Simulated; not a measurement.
# FePt (Tetraferroplatinum) (P4/mmm): settings compared, part 2 of 2

The steps go on from the part before.

## Step 3: Elastic constants, LDA, collinear spin, ferromagnetic start

Contents of input.yaml:

```yaml
crystal:
  lattice:
    - [2.7235, 0.0, 0.0]
    - [0.0, 2.7235, 0.0]
    - [0.0, 0.0, 3.72]
  atoms:
    - { symbol: Pt, position: [0.5, 0.5, 0.5] }
    - { symbol: Fe, position: [0.0, 0.0, 0.0], spin: 3.0 }
hamiltonian:
  xc: lda
  pseudopotentials: { kind: paw }
magnetization:
  spin_polarized: true
kpoints:
  mp_grid: { grid: [7, 7, 5] }
scf:
  occupations: { method: fermi_dirac, width: 0.05 }
output:
  forces: true
  stress: true
elastic:
  mode: relaxed_ion
  stencil: two_point
```

Potentials or basis: built-in PAW.

The run is started by

```console
$ dft run input.yaml --threads 2 --pin off --max-ram 5632MiB --backend cpu --events-out ev --progress --plain --runs-dir out
```

Run time: 45 s. Hardware: 2 threads of Intel Xeon at 2.50GHz (Skylake/Cascade Lake), shared host; peak memory 0.41 GiB.

Results (log left out):

```yaml
Free_energy: -16665.1624 eV
Pressure: -12.7 GPa
Band_gap_on_the_k_mesh: none (metal or under the smearing width)
Net_moment: 3.17 μB per cell
Absolute_moment: 3.29 μB per cell
Site_moments: Pt +0.35; Fe +2.85 μB
Voigt_bulk_modulus: 177 GPa
```

Stress tensor (GPa, compression positive):
```
-13.49   0.00   0.00
  0.00 -13.49   0.00
  0.00   0.00 -11.06
```

Levels at points of the mesh, in eV from the Fermi level:
Spin up:
```
           k point  band 15  band 16  band 17  band 18  band 19  band 20  band 21  band 22  band 23
(0.00, 0.00, 0.00)    -1.91    -1.68    -0.44    -0.25    -0.25     2.22     9.76    11.56    11.56
```
Spin down:
| k point | band 12 | band 13 | band 14 | band 15 | band 16 | band 17 | band 18 | band 19 | band 20 | band 21 |
| --- | --- | --- | --- | --- | --- | --- | --- | --- | --- | --- |
| (0.00, 0.00, 0.00) | -2.39 | -2.39 | -0.80 | -0.74 | 0.51 | 1.58 | 1.72 | 1.72 | 2.53 | 10.56 |

Elastic tensor in Voigt notation (GPa, in the Cartesian axes of the cell as first typed):
```
273  45 167   0   0   0
 45 273 167   0   0   0
169 169 289   0   0   0
  0   0   0 117   0   0
  0   0   0   0 117   0
  0   0   0   0   0  68
```

Caveat: the cell is more than 3 GPa from zero pressure, which shifts response properties; elastic constants of metals need much finer meshes, so these are rough; the PAW data sets come from PBE, with cores solved anew for the run's functional, which leaves a small shift of forces and pressure. The run has no spin-orbit coupling, so splittings on Pt are missing.

## Step 4: Band structure, r2SCAN, non-collinear spin, ferromagnetic start, spin-orbit coupling

Contents of input.yaml:

```yaml
crystal:
  lattice:
    - [2.7235, 0.0, 0.0]
    - [0.0, 2.7235, 0.0]
    - [0.0, 0.0, 3.72]
  atoms:
    - { symbol: Pt, position: [0.5, 0.5, 0.5] }
    - { symbol: Fe, position: [0.0, 0.0, 0.0], spin: 3.0, spin_axis: [3.0, 0.0, 0.0] }
hamiltonian:
  xc: r2scan
  pseudopotentials: { kind: paw_fr }
magnetization:
  noncollinear: true
  spin_orbit: true
kpoints:
  mp_grid: { grid: [7, 7, 5] }
  band_path:
    path:
      - [[0.0, 0.0, 0.0], [0.0, 0.5, 0.0], [0.5, 0.5, 0.0], [0.0, 0.0, 0.0], [0.0, 0.0, 0.5], [0.0, 0.5, 0.5], [0.5, 0.5, 0.5], [0.0, 0.0, 0.5]]
      - [[0.0, 0.5, 0.0], [0.0, 0.5, 0.5]]
      - [[0.5, 0.5, 0.0], [0.5, 0.5, 0.5]]
    npoints: 14
scf:
  occupations: { method: fermi_dirac, width: 0.05 }
  n_extra_bands: 6
output:
  forces: true
  stress: true
  eigenvalues: true
  fatbands: true
```

Potentials or basis: built-in PAW.

The run is started by

```console
$ dft run input.yaml --threads 2 --pin off --max-ram 5632MiB --backend cpu --events-out ev --progress --plain --runs-dir out
```

Log:

```text
Warning: RAYON_NUM_THREADS=2 ignored (pool sized by the plan → 2); use --threads N
scf.n_extra_bands = 6 over 34 filled bands (N_el = 34.0): the run solves 40 bands
Engine: dft, x86_64-unknown-linux-gnu
Pseudopotentials: kind: paw_fr
Pseudopotential: Pt, paw_fr, valence charge 18, recommended cutoff 500 eV (meta_gga), Pt.paw#standard-fr
Pseudopotential: Fe, paw_fr, valence charge 16, recommended cutoff 500 eV (meta_gga), Fe.paw#standard-fr
Functional definition: r2SCAN
  parameter k0 = 0.174
  parameter k1 = 0.065
  parameter a1 = 4.9479
  exchange = r2scan_x(k0 = k0, k1 = k1, a1 = a1)
  correlation = r2scan_c
Crystal: 2 atoms, lattice volume = 27.593 Å³
[... 56 lines left out ...]
  E_hartree    = 1460.405425
  E_xc         = -363.230424
  E_vxc        = -505.699366  (∫ρ·V_xc dr)
  E_paw        = -10825.567603  (= ΣΔE_a)
  E_vpaw       = -615.910109  (= ΣTr[D̂ρ^β])
  E_aug_tail   = 0.000410  (compensation charges beyond the density's cutoff)
  E_vtau       = 33.806597  (kinetic-family band-sum trace: ∫τ·v_τ [+ j·A + Jᵃ·Aᵃ] dr)
  E_ewald      = -5020.174440
  E_core_change = -0.537930  (= ΣΔE_core)
  E_smearing   = -0.013506  (= −TS)
  E_closure    = 0.000000  (closes the sum)
  Σ components = -16997.198647   (vs F -16997.198647, Δ=0.00e0)
--- Forces (eV/Å), atoms counted from 1 ---
  atom   1  Pt     0.00000000     0.00000000     0.00000000
  atom   2  Fe     0.00000000     0.00000000     0.00000000
  max |Σ_I F_I| component: 0.00e0 eV/Å
--- Stress (GPa, compression-positive) ---
        1.416094       0.000000       0.000000
        0.000000       1.628860      -0.000000
        0.000000      -0.000000       0.148977
  P = ⅓ Tr σ = 1.0646 GPa (10.646 kbar)
--- Band table (eV; the first three rows and the last of 48) ---
  k-point 0: bands = ["-80.0926", "-79.7671", "-72.6073", "-67.7621", "-44.5375", "-44.4155", "-37.9703", "-37.2693", "-36.7979", "-32.8775", "-32.3294", "-31.9882", "-29.8736", "-29.6764", "-29.4988", "-29.4162", "10.3011", "10.5145", "13.5766", "13.8326", "14.3357", "14.4233", "16.3537", "16.4185", "16.8227", "17.5065", "17.6333", "18.0445", "18.2584", "19.4026", "19.4924", "19.8544", "20.0082", "20.0716", "21.6501", "22.6224", "22.6263", "22.6364", "22.7349", "23.0040"]
  k-point 1: bands = ["-80.0925", "-79.7670", "-72.6074", "-67.7621", "-44.5375", "-44.4156", "-37.9708", "-37.2694", "-36.7975", "-32.8767", "-32.3285", "-31.9853", "-29.8777", "-29.6807", "-29.5005", "-29.4214", "10.8221", "11.0181", "13.8059", "13.9848", "14.4726", "14.5370", "16.4900", "16.6076", "16.6556", "17.4888", "17.5647", "18.1214", "18.2691", "19.0872", "19.1641", "19.5811", "19.9175", "19.9438", "20.5821", "20.7308", "21.7490", "22.1982", "22.2025", "22.9210"]
  k-point 2: bands = ["-80.0924", "-79.7669", "-72.6074", "-67.7622", "-44.5375", "-44.4158", "-37.9717", "-37.2694", "-36.7968", "-32.8754", "-32.3270", "-31.9808", "-29.8844", "-29.6880", "-29.5031", "-29.4296", "12.0258", "12.1583", "14.2599", "14.2985", "14.6054", "14.7412", "16.1824", "16.9031", "17.0767", "17.2510", "17.6114", "17.6162", "17.6741", "18.5517", "18.5738", "18.6234", "18.7233", "19.1701", "19.7611", "19.9971", "21.2911", "21.4885", "21.4993", "22.7943"]
  k-point 47: bands = ["-80.0608", "-79.7347", "-72.5915", "-67.7421", "-44.6262", "-44.5068", "-37.9905", "-37.3470", "-36.8414", "-32.9120", "-32.4309", "-32.0265", "-30.0348", "-29.9625", "-29.7808", "-29.5768", "14.0808", "14.2763", "14.9172", "14.9722", "15.4530", "15.4675", "15.6008", "16.3585", "16.5126", "17.3145", "17.7113", "18.4914", "18.7161", "19.0227", "19.1090", "19.9818", "20.4339", "21.5403", "22.0205", "22.3956", "24.5815", "25.8060", "27.0913", "27.2881"]
```

Wall time 78 s (2 threads of Intel Xeon at 2.50GHz (Skylake/Cascade Lake), shared host); peak memory 0.61 GiB.

Results:

- Free energy: -16997.1986 eV
- Pressure: 1.1 GPa
- Band gap on the k mesh: none (metal or under the smearing width)
- Net moment: 3.48 μB per cell
- Absolute moment: 3.83 μB per cell

Levels at the corners of the path, in eV from the Fermi level:
```tsv
point	band 31	band 32	band 33	band 34	band 35	band 36	band 37	band 38
Γ	-1.15	-0.79	-0.63	-0.57	1.01	1.98	1.98	1.99
X	-1.79	-1.46	-1.20	-0.71	-0.61	1.01	1.12	1.95
M	0.83	0.83	1.07	1.57	1.77	1.77	1.91	2.07
Γ	-1.15	-0.79	-0.63	-0.57	1.01	1.98	1.98	1.99
Z	-2.24	-2.03	-2.00	-1.55	-0.90	-0.63	0.56	0.72
R	-1.18	-0.95	-0.87	-0.53	-0.37	-0.27	1.12	1.80
A	-1.47	-1.40	0.35	1.09	1.29	1.92	6.11	6.25
Z	-2.24	-2.03	-2.00	-1.55	-0.90	-0.63	0.56	0.72
X	-1.79	-1.46	-1.20	-0.71	-0.61	1.01	1.12	1.95
R	-1.18	-0.95	-0.87	-0.53	-0.37	-0.27	1.12	1.80
M	0.83	0.83	1.07	1.57	1.77	1.77	1.91	2.07
A	-1.47	-1.40	0.35	1.09	1.29	1.92	6.11	6.25
```

Moments on the atoms (μB; x, y, z):
```
Pt  0.36 0.00 0.00
Fe  3.05 0.00 0.00
```

Caveat: the magnetic or orbital state may not be the lowest; the PAW data sets come from PBE, with cores solved anew for the run's functional, which leaves a small shift of forces and pressure.

## Step 5: The runs side by side

| task | level | spin | k mesh | cutoff (eV) | points for each segment of the path | atoms under strain | gap on the mesh (eV) | pressure (GPa) | moment (μB) |
| --- | --- | --- | --- | --- | --- | --- | --- | --- | --- |
| band structure | BLYP | collinear, ferromagnetic start | 10 × 10 × 7 | 420 | 14 | - | none | 14.1 | 3.22 |
| elastic constants | LDA | collinear, ferromagnetic start | 7 × 7 × 5 | 420 | - | relaxed | none | -12.7 | 3.17 |
| band structure | r2SCAN | non-collinear, ferromagnetic start, SOC | 7 × 7 × 5 | 500 | 14 | - | none | 1.1 | 3.48 |

Alike in all rows: potentials or basis built-in PAW; cell as given; smearing fermi-dirac 0.05 eV.

The pressure there spans -12.7 GPa (LDA) to 14.1 GPa (BLYP); a positive pressure means that this level wants a larger cell, a negative one a smaller.

Caveats: the PAW data sets come from PBE, with cores solved anew for the run's functional, which leaves a small shift of forces and pressure; spin-orbit coupling is left out, which moves the levels of the heavy elements (some runs); the cell is more than 3 GPa from zero pressure, which shifts response properties (some runs); elastic constants of metals need much finer meshes, so these are rough (some runs); the magnetic or orbital state may not be the lowest (some runs).

Total energies depend on the potentials used, so only differences within one code and one set of settings carry meaning.
